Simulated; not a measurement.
CdTe: the change of pressure and energy above lowest point with volume scale

Free energy against uniform scaling of the volume at fixed shape and fractions; periodic cell, basis, potentials, k mesh and filling as listed. The results are calculated, by an electronic-structure code.

The cell before it is scaled or strained (space group P6_3mc, No. 186):
```
CELL_PARAMETERS angstrom
4.63330 0.00000 0.00000
-2.31660 4.01250 0.00000
0.00000 0.00000 7.60240
ATOMIC_POSITIONS crystal
Cd 0.33333 0.66667 0.00036
Cd 0.66667 0.33333 0.50036
Te 0.33333 0.66667 0.37464
Te 0.66667 0.33333 0.87464
```

Settings of every row: functional PBEsol; dispersion none; potentials PAW; wave cutoff 500 eV; density cutoff 2000 eV; k mesh 6x6x4; k shift 0x0x0; occupations fixed; smearing width 0 eV; spin none.

Limits: no spin-orbit coupling, which can matter with elements this heavy; the cell comes from a prototype or a list of computed structures and needn't be the stable phase.

```csv
row,volume scale,V (Å³/atom),pressure (GPa),energy above lowest point (meV/atom)
1,0.94,33.214,1.26,3.4
2,0.96,33.921,0.32,0
3,0.98,34.628,-0.52,0.5
4,1,35.334,-1.26,4.4
5,1.02,36.041,?,?
6,1.04,36.748,-2.51,21.3
7,1.06,37.454,-3.02,33.5
```

Question: what pressure and energy above lowest point should row 5 give?

Worked fit of pressure. Take u = (V_r/V)^(2/3) − 1 with V_r = 34.981 Å³ an atom, which is twice the finite (Eulerian) strain; such expansions in the strain, on which the Birch-Murnaghan equation of state is built, carry the rest volume and the bulk modulus. The shown rows have u = 0.03516, 0.02073, 0.00678, -0.00667, -0.03232, -0.04452. Least squares give pressure = −0.901 + 55.34 × u + 173.9 × u² GPa; a straight line predicts inner rows, each left out in turn, worse (root mean square 0.11 against 0.0031 GPa). All shown rows lie on it to the printed digit. The pressure vanishes at u = 0.0155, or V = 34.18 Å³ an atom, and there the bulk modulus at fixed shape and fractions is B = −V dP/dV = (2/3)(1 + u) dP/du = 41.1 GPa. Letting shape and atoms relax would as a rule lower it, by much in layered, chain or molecular crystals. The withheld row has u = -0.0197, so the fit gives −0.901 + 55.34 × (-0.0197) + 173.9 × (-0.0197)² = -1.92 GPa.

The calculation gave -1.92 GPa. The fit meets it to the printed digit.

Worked fit of energy above lowest point. Take u = (V_r/V)^(2/3) − 1 with V_r = 34.981 Å³ an atom, which is twice the finite (Eulerian) strain; such expansions in the strain, on which the Birch-Murnaghan equation of state is built, carry the rest volume and the bulk modulus. The shown rows have u = 0.03516, 0.02073, 0.00678, -0.00667, -0.03232, -0.04452. Least squares give energy above lowest point = 2.05 − 291.2 × u + 9350 × u² meV/atom; a straight line predicts inner rows, each left out in turn, worse (root mean square 5.8 against 0.06 meV/atom). The rows lie off it by 0.0, 0.0, 0.0, 0.0, 0.1, 0.0. Its lowest point lies at u = 0.0156, or V = 34.18 Å³ an atom, and the curvature there gives the bulk modulus at fixed shape and fractions, B = (4/9)(1 + u)² E″(u)/V = 40.2 GPa. Letting shape and atoms relax would as a rule lower it, by much in layered, chain or molecular crystals. The withheld row has u = -0.0197, so the fit gives 2.05 − 291.2 × (-0.0197) + 9350 × (-0.0197)² = 11.4 meV/atom.

The calculation gave 11.5 meV/atom. The fit lies 0.1 meV/atom (0.3 % of the column's range) below it, one unit of the last digit.

Run times: 7 timed runs behind this (inputs of 4 atoms) took 9.4 to 9.9 s of wall time each (median 9.7 s), on one thread of Arm Neoverse V1. The hosts were shared, so the times are rough. The program was a development build.
